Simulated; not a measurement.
Input and command of a calculation (plane waves; scalar-relativistic PAW potentials unless the input names others):

```yaml
crystal:
  lattice:
    - [1.5611249357, 0.9013159019, 5.7057943949]
    - [-1.5611249357, 0.9013159019, 5.7057943949]
    - [0.0, -1.8026318038, 5.7057943949]
  atoms:
    - { symbol: Cu, position: [0.0, 0.0, 0.0] }
    - { symbol: Rh, position: [0.5, 0.5, 0.5] }
    - { symbol: O, position: [0.1078726739, 0.1078726739, 0.1078726739] }
    - { symbol: O, position: [0.8921273261, 0.8921273261, 0.8921273261] }
basis:
  ecutwfc: "120 eV"
kpoints:
  mp_grid: { grid: [12, 12, 12] }
hamiltonian:
  xc: pbe
scf:
  occupations: { method: gaussian, width: 0.02 }
  max_iter: 80
output:
  forces: true
  eigenvalues: true
  stress: true
```

```bash
dft run input.yaml --threads 1 --pin off --max-ram 2560MiB --backend cpu --events-out ev --progress --plain --runs-dir out
```

Abridged log:
```
Basis set: ecut = 120 eV, 143 PW (Γ), FFT grids on a1−a3, a2−a3, a3, exchange–correlation on 30×30×48 points (8 copies of the dense FFT grid, shifted against one another)
Bands: 29, of which v1, the nominal top of the filled ones, is band 24 counted from 1 (23 counted from 0)
Symmetry: 12 space group operations
k-points: 189 of 1728
SCF iter   1: F=—  HF=-13861.527242 eV  |F-HF|=—  |Δ(HF+E_count)|=         —  Δρ=1.01e0  dr2=2.76e2  ethr=1.77e-3  ⟨swp⟩=5.2  Hψ=19069  notcnv=0
SCF iter   2: F=—  HF=-13747.122103 eV  |F-HF|=—  |Δ(HF+E_count)|=    1.14e2  Δρ=4.87e-1  dr2=1.13e2  ethr=1.77e-3  ⟨swp⟩=4.8  Hψ=19529  notcnv=0  defer=163
SCF iter   3: F=—  HF=-13697.230223 eV  |F-HF|=—  |Δ(HF+E_count)|=    4.99e1  Δρ=1.20e-1  dr2=4.89e0  ethr=1.77e-3  ⟨swp⟩=3.9  Hψ=16342  notcnv=0  defer=162
SCF iter   4: F=—  HF=-13694.874709 eV  |F-HF|=—  |Δ(HF+E_count)|=    2.36e0  Δρ=2.11e-2  dr2=1.92e-1  ethr=1.77e-3  ⟨swp⟩=2.2  Hψ=12111  notcnv=0  defer=141
SCF iter   5: F=—  HF=-13694.839897 eV  |F-HF|=—  |Δ(HF+E_count)|=   3.48e-2  Δρ=1.40e-2  dr2=1.28e-1  ethr=3.99e-4  ⟨swp⟩=2.2  Hψ=9952  notcnv=0  defer=138
SCF iter   6: F=—  HF=-13694.811877 eV  |F-HF|=—  |Δ(HF+E_count)|=   2.80e-2  Δρ=5.85e-3  dr2=1.88e-2  ethr=2.67e-4  ⟨swp⟩=2.2  Hψ=6209  notcnv=0  defer=138
SCF iter   7: F=—  HF=-13694.807177 eV  |F-HF|=—  |Δ(HF+E_count)|=   4.70e-3  Δρ=1.35e-3  dr2=1.02e-3  ethr=3.92e-5  ⟨swp⟩=2.1  Hψ=6804  notcnv=0  defer=138
SCF iter   8: F=—  HF=-13694.806980 eV  |F-HF|=—  |Δ(HF+E_count)|=   1.97e-4  Δρ=2.50e-4  dr2=5.07e-5  ethr=2.13e-6  ⟨swp⟩=1.9  Hψ=6336  notcnv=0  defer=138
SCF iter   9: F=—  HF=-13694.807514 eV  |F-HF|=—  |Δ(HF+E_count)|=   5.34e-4  Δρ=9.32e-5  dr2=4.94e-6  ethr=1.06e-7  ⟨swp⟩=2.0  Hψ=8036  notcnv=0  defer=138
SCF iter  10: F=—  HF=-13694.807513 eV  |F-HF|=—  |Δ(HF+E_count)|=   1.10e-6  Δρ=2.14e-5  dr2=8.93e-7  ethr=1.03e-8  ⟨swp⟩=2.0  Hψ=6989  notcnv=0  defer=138
SCF iter  11: F=-13694.807513 eV  HF=-13694.807513 eV  |F-HF|=5.23e-8  |Δ(HF+E_count)|=   1.72e-7  Δρ=9.90e-6  dr2=7.29e-8  ethr=2.08e-10  ⟨swp⟩=6.6  Hψ=19739  notcnv=0
SCF 1 converged in 11 iterations: F = -13694.807513 eV  dr2 = 7.29e-8
SCF converged after 11 iterations
Free energy (F): -13694.807513 eV
Harris-Foulkes:  -13694.807513 eV  (|F-HF|=5.23e-8)
Internal energy: -13694.806998 eV  (E = F + TS)
E sigma→0 (E₀):  -13694.807255 eV
Entropy (-TS):   -0.000515 eV (-0.129 meV/atom)
Fermi energy:    13.900844 eV
--- Forces (eV/Å), atoms counted from 1 ---
  atom   1  Cu     0.00000000     0.00000000     0.00000000
  atom   2  Rh     0.00000000     0.00000000     0.00000000
  atom   3  O      0.00000000     0.00000000    -8.94643941
  atom   4  O      0.00000000     0.00000000     8.94643941
--- Stress (GPa, compression-positive) ---
       41.785341       0.000000       0.000000
        0.000000      41.785341       0.000000
        0.000000       0.000000     -85.488839
  P = ⅓ Tr σ = -0.6394 GPa (-6.394 kbar)
```

Task: What is wrong with this input?

Result: The fault is a cutoff far too low (basis.ecutwfc: 420 → "120 eV", the first being the value of the sound run). Setting it back cures it. The log, from which this was withheld above, says: «Warning: basis.ecutwfc = 120 eV is below the records' recommended 420 eV, and the density's cutoff is lower with it unless basis.ecutrho_ratio is high enough to keep the records' density cutoff: compare with a run at a higher cutoff» The run converged all the same, with an energy at zero smearing 116.4 eV/atom above the reference's, pressure -0.64 GPa, largest force 8.946 eV/Å, no gap on the mesh, so convergence alone doesn't show that an input is right. A reference run on usual settings, whose relaxation ended at this geometry, converged, and the end of its own relaxation has pressure -0.01 GPa, largest force 0.004 eV/Å, gap on the mesh 0.68 eV.

It took 3.8 s on 1 thread of Intel(R) Xeon(R) Platinum 8559C (Emerald Rapids), on a shared host, peak memory 0.41 GiB.